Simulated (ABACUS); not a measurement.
Ti2C under changes of volume

One of the cells (13.194 Å³/atom); the others are scaled copies at fixed shape and fractional positions:

```
Ti C
1.0
     1.54070    0.88952    4.81377
    -1.54070    0.88952    4.81377
     0.00000   -1.77905    4.81377
Ti C
2 1
Direct
  0.75450 0.75450 0.75450
  0.24550 0.24550 0.24550
  0.50000 0.50000 0.50000
```

The cell comes from a database or a generator and needn't be the stable form of this composition.

- Program: ABACUS 3.10.1
- Functional: PBE
- Potentials or basis: PseudoDojo NC SR 0.4.1 PBE standard
- Cutoff: 1143 eV
- Density cutoff: 4572 eV
- Basis: plane waves
- k mesh: 10 × 10 × 10
- Occupations: fermi-dirac, width 0.05 eV
- Spin: no spin polarisation

```tsv
volume (Å³/atom)	energy over the lowest point (meV/atom)	pressure (GPa)	largest force (eV/Å)
12.403	?	?	?
12.667	15.33	9.0	0.487
12.931	4.27	4.6	0.246
13.194	0.00	0.7	0.024
13.458	1.87	-2.8	0.182
13.722	9.31	-6.1	0.370
13.986	21.77	-9.0	0.547
```

Problem. What does the run at 12.403 Å³/atom give?

Solution. Energy over the lowest point 33.90 meV/atom; pressure 13.8 GPa; largest force 0.747 eV/Å.

Worked out: A Birch-Murnaghan fit of order 3 (a polynomial in V^(-2/3)) to the other rows has its minimum at 13.24 Å³/atom with B0 = V·E''(V) = 184 GPa and B' = 4.0 at fixed shape and positions, which overstates the stiffness. It gives 33.93 meV/atom at 12.403 Å³/atom, against the run's 33.90, and -dE/dV = 13.7 GPa, against 13.8.

Energies are extrapolated to zero smearing.

Caveats: there are fewer bands than atomic start orbitals, so a level may be missed at k points of high symmetry.

Time and hardware: 7 timed runs behind this (PBE equation of state; inputs of 3 atoms) needed 82 to 91 s of wall time each (median 85 s), on 4 MPI ranks of Intel Xeon Platinum 8488C (Sapphire Rapids). Launch command: `OMP_NUM_THREADS=1 mpirun -np 4 abacus > log`. The hosts were shared with other jobs, which can slow a run.
